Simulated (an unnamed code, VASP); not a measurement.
# Al2CoO4: VASP beside the unnamed code

One calculation is typed for both programs; each brings its own data sets. How far apart do they land? The cell is taken from a series of runs on this material, whose earlier steps may have relaxed, scaled, displaced or heated it; both programs get it as it stands.

Program: the unnamed code. Level of theory: plane waves, with VASP 6.6.1 beside it; r2SCAN. Results are calculated unless marked as measured.

In doubt: on Fe and Co compounds r2SCAN can change the orbital order between nearby geometries, unless the shell is half filled, which bears on forces and vibrations.

### Step 1. Starting point

It takes space group Fd-3m (No. 227, cubic). The conventional cell has a = 8.080 Å, b = 8.080 Å, c = 8.080 Å, α = 90.00°, β = 90.00°, γ = 90.00°. Nearest to Co lie 4 O at 1.95 Å. Al has 6 O at 1.91 Å nearest. O has 3 Al at 1.91 Å and 1 Co at 1.95 Å nearest. Farther neighbours and most contacts between anions are not listed.

### Step 2. The unnamed code: single point, r2SCAN

The unnamed code runs on its PAW soft_1 files.

A single point takes one fixed geometry, so differences don't come from the geometry; what else differs is listed under the comparison.

input.yaml

```yaml
crystal:
  lattice:
    - [0.0, 4.0402036295, 4.0402036295]
    - [4.0402036295, 0.0, 4.0402036295]
    - [4.0402036295, 4.0402036295, 0.0]
  atoms:
    - { symbol: Co, position: [0.75, 0.75, 0.75], spin: 3.0 }
    - { symbol: Co, position: [0.5, 0.5, 0.5], spin: 3.0 }
    - { symbol: Al, position: [0.125, 0.125, 0.125] }
    - { symbol: Al, position: [0.125, 0.125, 0.625] }
    - { symbol: Al, position: [0.625, 0.125, 0.125] }
    - { symbol: Al, position: [0.125, 0.625, 0.125] }
    - { symbol: O, position: [0.3605281633, 0.91841551, 0.3605281633] }
    - { symbol: O, position: [0.8894718367, 0.8894718367, 0.8894718367] }
    - { symbol: O, position: [0.3605281633, 0.3605281633, 0.91841551] }
    - { symbol: O, position: [0.91841551, 0.3605281633, 0.3605281633] }
    - { symbol: O, position: [0.33158449, 0.8894718367, 0.8894718367] }
    - { symbol: O, position: [0.8894718367, 0.8894718367, 0.33158449] }
    - { symbol: O, position: [0.3605281633, 0.3605281633, 0.3605281633] }
    - { symbol: O, position: [0.8894718367, 0.33158449, 0.8894718367] }
magnetization:
  spin_polarized: true
kpoints:
  mp_grid: { grid: [3, 3, 3] }
scf:
  lower_state_search: "off"
  occupations: { method: fermi_dirac, width: 0.01 }
hamiltonian:
  xc: r2scan
  pseudopotentials: { kind: paw, paw: { folder: soft_1 } }
output:
  forces: true
  eigenstates:
    nscf_kmesh: { grid: [3, 3, 3] }
    top_band: c54
    magnetocrystalline_anisotropy:
      directions: [[1, 0, 0], [0, 1, 0], [0, 0, 1], [1, 1, 0], [1, 0, 1], [0, 1, 1]]
```

On the command line:

```bash
$ dft run input.yaml --threads 4 --pin off --max-ram 9216MiB --backend cpu --events-out ev --progress --plain --runs-dir out
```

Numbers of over 12 decimals in the logs are rounded to 6 here.

What it wrote:

```text
Engine: dft, x86_64-unknown-linux-gnu
Pseudopotentials: kind: paw
Pseudopotential: Co, paw, valence charge 17, recommended cutoff 500 eV (meta_gga), soft_1/Co.paw
Pseudopotential: Al, paw, valence charge 3, recommended cutoff 500 eV (meta_gga), soft_1/Al.paw
Pseudopotential: O, paw, valence charge 6, recommended cutoff 500 eV (meta_gga), soft_1/O.paw
Functional definition: r2SCAN
  parameter k0 = 0.174
  parameter k1 = 0.065
  parameter a1 = 4.9479
  exchange = r2scan_x(k0 = k0, k1 = k1, a1 = a1)
  correlation = r2scan_c
Crystal: 14 atoms, lattice volume = 131.898 Å³
Basis set: ecut = 500 eV, 3383 PW (Γ), exchange–correlation on 180×180×180 points (64 copies of the dense FFT grid, shifted against one another)
Bands: 64, of which v1, the nominal top of the filled ones, is band 47 counted from 1 (46 counted from 0)
Symmetry: 48 space group operations
Space group: Fd-3m (ITA 227), of the structure as read, at distance tolerance 5.1e-5 Å
Magnetic group: BNS 227.128 (UNI 1630), of the structure as read, at distance tolerance 5.1e-5 Å
k-points: 4 of 27
Non-local potential: Co, projectors of the file, l = 0: 3, l = 1: 2, l = 2: 3, l = 3: 1
Non-local potential: Al, projectors of the file, l = 0: 2, l = 1: 2, l = 2: 1
Non-local potential: O, projectors of the file, l = 0: 2, l = 1: 2, l = 2: 1
PAW form: soft (Blöchl's): semilocal exchange-correlation on the pseudo side does not see the compensation charge
PAW frozen core: Co, regenerated for the run's functional (the file was generated under x = pbe(κ = 0.804, μ = 0.219515), c = pbe(β = 0.066725))
PAW frozen core: Al, regenerated for the run's functional (the file was generated under x = pbe(κ = 0.804, μ = 0.219515), c = pbe(β = 0.066725))
PAW frozen core: O, regenerated for the run's functional (the file was generated under x = pbe(κ = 0.804, μ = 0.219515), c = pbe(β = 0.066725))
PAW one-centre angular grid: Co, 590 points (default); XC on 160 Gauss nodes
PAW one-centre angular grid: Al, 302 points (default); XC on 160 Gauss nodes
PAW one-centre angular grid: O, 302 points (default); XC on 160 Gauss nodes
Initial density: superposition of atomic densities (chi_scale 0.1, normalization cell, long waves kept (reshape's long-wave potential 0.23 eV rms))
Starting moments: Σ|m| = 6 μB on 2 of 14 sites
Initial wavefunctions: pseudopotential atomic-orbital guess
Functional: x = r2scan, c = r2scan; τ floored in thin density (d = 2e-4 eV/Å³)
SCF iter   1: F=-16838.798816 eV  HF=-17005.666574 eV  |F-HF|=1.67e2  |Δ(HF+E_count)|=         —  Δρ=3.27e-1 (↑7.68e-2 ↓3.27e-1)  dr2=1.88e2  dr2_τ=4.59e-1  dr2_m=2.00e1  M=2.658 μB ∫|m|=2.662 μB  β_m=0.30  ethr=3.10e-3  ⟨swp⟩=6.6  Hψ=2131  notcnv=0  defer=7
preconditioner: auto → Resta (q_TF=auto, 2.579 Å⁻¹)  ε∞=4.0  [insulator: Δε(μ)=0.062 eV  Ē_g=16.407 eV  σ=0.010 eV  W_gap=0.83  n_scr=26 (ndim 8)  ℏωp=28.6 eV  f_vac=0.000  D(μ)=10.04/eV (n_scr^D=112)  ε∞_Penn≈4.0]
spin=Collinear: Resta preconditioning applied to the charge; magnetization (m = ρ↑ − ρ↓) channel mixes plain (no charge-response kernel on spin).
SCF iter   2: F=-16977.034670 eV  HF=-16991.400695 eV  |F-HF|=1.44e1  |Δ(HF+E_count)|=    1.43e1  Δρ=7.50e-2 (↑7.05e-2 ↓7.50e-2)  dr2=1.82e1  dr2_τ=5.65e-1  dr2_m=3.73e-1  M=6.000 μB ∫|m|=6.042 μB  β_m=0.30  ethr=3.10e-3  ⟨swp⟩=4.0  Hψ=1166  notcnv=0  defer=95  κ⁻¹=1.0e0(r=1)
SCF iter   3: F=-16988.282376 eV  HF=-16989.899929 eV  |F-HF|=1.62e0  |Δ(HF+E_count)|=    1.50e0  Δρ=4.06e-2 (↑3.25e-2 ↓4.06e-2)  dr2=4.84e0  dr2_τ=3.98e-2  dr2_m=2.20e-1  M=6.000 μB ∫|m|=6.040 μB  β_m=1.20  ethr=3.10e-3  ⟨swp⟩=3.2  Hψ=1082  notcnv=0  defer=82
Mixer restart at iter 3: flushing history
spin-set hold released at iteration 3 (the charge has settled, or the pull on large starting moments outlasts its swing): the magnetisation degrees of freedom join the quasi-Newton model from the next iteration; the mixer history was flushed
SCF iter   4: F=-16990.197330 eV  HF=-16989.893970 eV  |F-HF|=3.03e-1  |Δ(HF+E_count)|=   5.96e-3  Δρ=2.14e-2 (↑2.14e-2 ↓1.91e-2)  dr2=1.65e0  dr2_τ=1.81e-2  dr2_m=6.03e-3  M=6.000 μB ∫|m|=6.085 μB  β_m=1.20  ethr=3.10e-3  ⟨swp⟩=2.1  Hψ=1057  notcnv=0  defer=86  κ⁻¹=1.0e0(r=1)
SCF iter   5: F=-16990.588614 eV  HF=-16990.418482 eV  |F-HF|=1.70e-1  |Δ(HF+E_count)|=   5.25e-1  Δρ=1.29e-2 (↑1.20e-2 ↓1.29e-2)  dr2=5.03e-1  dr2_τ=8.54e-3  dr2_m=1.93e-3  M=6.000 μB ∫|m|=6.077 μB  β_m=1.20  ethr=1.76e-3  ⟨swp⟩=3.0  Hψ=979  notcnv=0  defer=86  κ⁻¹=1.1e-1(r=2)
SCF iter   6: F=-16990.691293 eV  HF=-16990.650798 eV  |F-HF|=4.05e-2  |Δ(HF+E_count)|=   2.32e-1  Δρ=6.78e-3 (↑6.61e-3 ↓6.78e-3)  dr2=1.03e-1  dr2_τ=2.24e-3  dr2_m=1.89e-3  M=6.000 μB ∫|m|=6.066 μB  β_m=1.20  ethr=5.35e-4  ⟨swp⟩=3.2  Hψ=847  notcnv=0  defer=86  κ⁻¹=3.8e-2(r=3)
SCF iter   7: F=-16990.697528 eV  HF=-16990.696265 eV  |F-HF|=1.26e-3  |Δ(HF+E_count)|=   4.55e-2  Δρ=4.19e-3 (↑4.19e-3 ↓3.92e-3)  dr2=3.99e-2  dr2_τ=8.33e-4  dr2_m=6.26e-5  M=6.000 μB ∫|m|=6.058 μB  β_m=1.20  ethr=1.10e-4  ⟨swp⟩=2.5  Hψ=645  notcnv=0  defer=86  κ⁻¹=5.5e-3(r=4)
SCF iter   8: F=-16990.700846 eV  HF=-16990.702010 eV  |F-HF|=1.16e-3  |Δ(HF+E_count)|=   5.74e-3  Δρ=1.15e-3 (↑7.56e-4 ↓1.15e-3)  dr2=2.57e-3  dr2_τ=6.49e-5  dr2_m=1.41e-4  M=6.000 μB ∫|m|=6.053 μB  β_m=1.20  ethr=4.25e-5  ⟨swp⟩=2.6  Hψ=751  notcnv=0  defer=86  κ⁻¹=1.3e-3(r=5)
SCF iter   9: F=-16990.701319 eV  HF=-16990.700981 eV  |F-HF|=3.38e-4  |Δ(HF+E_count)|=   1.03e-3  Δρ=5.21e-4 (↑5.21e-4 ↓4.76e-4)  dr2=5.82e-4  dr2_τ=1.74e-5  dr2_m=5.60e-6  M=6.000 μB ∫|m|=6.054 μB  β_m=1.20  ethr=2.74e-6  ⟨swp⟩=2.9  Hψ=859  notcnv=0  defer=86  κ⁻¹=9.4e-5(r=6)
SCF iter  10: F=-16990.701719 eV  HF=-16990.701411 eV  |F-HF|=3.08e-4  |Δ(HF+E_count)|=   4.29e-4  Δρ=2.37e-4 (↑2.37e-4 ↓2.37e-4)  dr2=9.58e-5  dr2_τ=3.81e-6  dr2_m=8.74e-7  M=6.000 μB ∫|m|=6.054 μB  β_m=1.20  ethr=6.20e-7  ⟨swp⟩=2.2  Hψ=885  notcnv=0  defer=86  κ⁻¹=2.9e-5(r=7)
SCF iter  11: F=-16990.701866 eV  HF=-16990.701901 eV  |F-HF|=3.44e-5  |Δ(HF+E_count)|=   4.90e-4  Δρ=1.70e-4 (↑1.62e-4 ↓1.70e-4)  dr2=1.16e-4  dr2_τ=5.25e-7  dr2_m=4.52e-7  M=6.000 μB ∫|m|=6.054 μB  β_m=1.20  ethr=1.02e-7  ⟨swp⟩=2.0  Hψ=845  notcnv=0  defer=86  κ⁻¹=2.5e-6(r=8)
SCF iter  12: F=-16990.701880 eV  HF=-16990.701904 eV  |F-HF|=2.40e-5  |Δ(HF+E_count)|=   3.19e-6  Δρ=6.90e-5 (↑6.73e-5 ↓6.90e-5)  dr2=2.42e-5  dr2_τ=1.29e-7  dr2_m=2.07e-7  M=6.000 μB ∫|m|=6.054 μB  β_m=1.20  ethr=1.02e-7  ⟨swp⟩=1.0  Hψ=426  notcnv=0  defer=86  κ⁻¹=8.3e-6(r=8)
SCF iter  13: F=-16990.701886 eV  HF=-16990.701883 eV  |F-HF|=2.93e-6  |Δ(HF+E_count)|=   2.08e-5  Δρ=2.38e-5 (↑2.19e-5 ↓2.38e-5)  dr2=1.15e-6  dr2_τ=1.56e-8  dr2_m=6.21e-9  M=6.000 μB ∫|m|=6.055 μB  β_m=1.20  ethr=2.58e-8  ⟨swp⟩=2.0  Hψ=722  notcnv=0  defer=86  κ⁻¹=1.0e-6(r=8)
SCF iter  14: F=-16990.701887 eV  HF=-16990.701885 eV  |F-HF|=1.59e-6  |Δ(HF+E_count)|=   2.17e-6  Δρ=2.06e-5 (↑1.79e-5 ↓2.06e-5)  dr2=9.47e-7  dr2_τ=7.53e-9  dr2_m=1.01e-8  M=6.000 μB ∫|m|=6.055 μB  β_m=1.20  ethr=1.23e-9  ⟨swp⟩=2.0  Hψ=802  notcnv=0  defer=86  κ⁻¹=2.7e-6(r=8)
SCF iter  15: F=-16990.701887 eV  HF=-16990.701887 eV  |F-HF|=2.95e-9  |Δ(HF+E_count)|=   1.88e-6  Δρ=3.34e-6 (↑3.23e-6 ↓3.34e-6)  dr2=3.45e-8  dr2_τ=7.50e-10  dr2_m=3.84e-10  M=6.000 μB ∫|m|=6.055 μB  β_m=1.20  ethr=1.06e-10  ⟨swp⟩=10.6  Hψ=2772  notcnv=0  κ⁻¹=7.4e-7(r=8)
SCF iter  16: F=-16990.701887 eV  HF=-16990.701887 eV  |F-HF|=1.78e-8  |Δ(HF+E_count)|=   7.76e-9  Δρ=2.26e-6 (↑2.26e-6 ↓2.24e-6)  dr2=9.88e-9  dr2_τ=4.07e-10  dr2_m=2.37e-11  M=6.000 μB ∫|m|=6.055 μB  ethr=3.67e-11  ⟨swp⟩=3.1  Hψ=1253  notcnv=0
SCF 1 converged in 16 iterations: F = -16990.701887 eV  dr2 = 9.88e-9
  greatest PAW one-centre occupation: 1.004 electrons in one spin orbital (limit 2), on the Co atom at site 1 (counted from 0), in its partial waves of l = 1
NSCF: frozen V_eff on 4 k-points
Magnetocrystalline anisotropy: 0 of 4 k-points coupled
Magnetocrystalline anisotropy: 4 of 4 k-points coupled
WARN: output.eigenstates.magnetocrystalline_anisotropy: its error can be most of it. The directions' energies differ by 1.65e-7 eV, and taking the induced magnetisation to first order in the spin–orbit coupling leaves an estimated error of 3.80e-7 eV. Compare self-consistent runs with magnetization.spin_orbit
this state was not tested for a lower state beside it, because the mixer in use, unlike msr1, does not test its closes by its own steps (another_mixer; see scf.mixing.algorithm and scf.lower_state_search)
SCF converged after 16 iterations
Magnetization: 6.0000 μB (50.0000 up, 44.0000 down)
Absolute magnetization: 6.0453 μB (∫|ρ↑−ρ↓|, with the PAW one-centre terms)
Spin contamination: 0.0096 ħ² per cell (⟨S²⟩ above its minimum at these occupations)
Per-site moments (μB) at R_I (Å): [(2.438189, 0.805201), (2.438189, 0.805201), (0.00244236, 0.788013), (0.00244236, 0.788013), (0.00244236, 0.788013), (0.00244236, 0.788013), (0.059241, 0.788013), (0.059241, 0.788013), (0.059241, 0.788013), (0.059241, 0.788013), (0.059241, 0.788013), (0.059241, 0.788013), (0.059241, 0.788013), (0.059241, 0.788013)]
Free energy (F): -16990.701887 eV
Harris-Foulkes:  -16990.701887 eV  (|F-HF|=1.78e-8)
Internal energy: -16990.701887 eV  (E = F + TS)
E sigma→0 (E₀):  -16990.701887 eV
Fermi energy:    10.840165 eV
--- Per-component energies (eV) ---
  E_band       = -779.928593
  E_kinetic    = 2064.622818
  E_local      = -10305.783826  (includes V_loc(G=0)·N_el)
  E_nonlocal   = 1338.723842
  E_hartree    = 4407.247025
  E_xc         = -890.403801
  E_vxc        = -1212.250143  (∫ρ·V_xc dr)
  E_paw        = -6400.862910  (= ΣΔE_a)
  E_vpaw       = -1556.446187  (= ΣTr[D̂ρ^β])
  E_aug_tail   = 0.002073  (compensation charges beyond the density's cutoff)
  E_vtau       = 76.705074  (kinetic-family band-sum trace: ∫τ·v_τ [+ j·A + Jᵃ·Aᵃ] dr)
  E_ewald      = -7203.160736
  E_core_change = -1.086372  (= ΣΔE_core)
  E_smearing   = -0.000000  (= −TS)
  E_closure    = -0.000000  (closes the sum)
  Σ components = -16990.701887   (vs F -16990.701887, Δ=0.00e0)
--- Forces (eV/Å), atoms counted from 1 ---
  atom   1  Co    -0.00000000     0.00000000    -0.00000000
  atom   2  Co    -0.00000000     0.00000000     0.00000000
  atom   3  Al    -0.00000000     0.00000000    -0.00000000
  atom   4  Al    -0.00000000     0.00000000     0.00000000
  atom   5  Al    -0.00000000     0.00000000    -0.00000000
  atom   6  Al    -0.00000000    -0.00000000    -0.00000000
  atom   7  O     -0.01774943     0.01774943    -0.01774943
  atom   8  O     -0.01774943    -0.01774943    -0.01774943
  atom   9  O     -0.01774943    -0.01774943     0.01774943
  atom  10  O      0.01774943    -0.01774943    -0.01774943
  atom  11  O     -0.01774943     0.01774943     0.01774943
  atom  12  O      0.01774943     0.01774943    -0.01774943
  atom  13  O      0.01774943     0.01774943     0.01774943
  atom  14  O      0.01774943    -0.01774943     0.01774943
  max |Σ_I F_I| component: 1.39e-17 eV/Å
--- Band table (eV; the first three rows and the last of 8) ---
  k-point 0 ↑: bands = [... 43 lower, 8.1533, 8.4357, 8.4357, 8.4357, 8.8982, 8.8982, 8.8982, 12.9422, ... 13 higher]
  k-point 1 ↑: bands = [... 43 lower, 8.1558, 8.2966, 8.2966, 8.4600, 8.4600, 8.7399, 8.7399, 14.3543, ... 13 higher]
  k-point 2 ↑: bands = [... 43 lower, 8.2129, 8.3771, 8.3910, 8.3910, 8.4830, 8.5169, 8.5169, 14.7745, ... 13 higher]
  k-point 3 ↓: bands = [... 43 lower, 9.7353, 11.9543, 12.1527, 12.1973, 12.3902, 12.5047, 12.8017, 16.3359, ... 13 higher]
```

Elapsed: 14 s, on 4 threads of AMD EPYC 7B13 (Zen 3), shared host; peak memory 0.9 GiB.

The column dr2 measures how far the density is from self-consistency, as an energy; F and HF (Harris–Foulkes) agree once it is small.

(Part 1 of 2 ends here.)

[Lines on the potential files, build, host, timing and source positions are cut from VASP's logs without a mark.]

[Logs are printed without paths, hosts, clocks, repeated set-up lines and the standing remarks that a program may print on its own settings, such as how far it seeks lower states.]

[Hosts, paths, dates, database ids (printed as entryN), source tags and the programs' standing remarks are cut or masked in the printed files.]

[VASP runs that did not converge can be left out without a line of their own.]
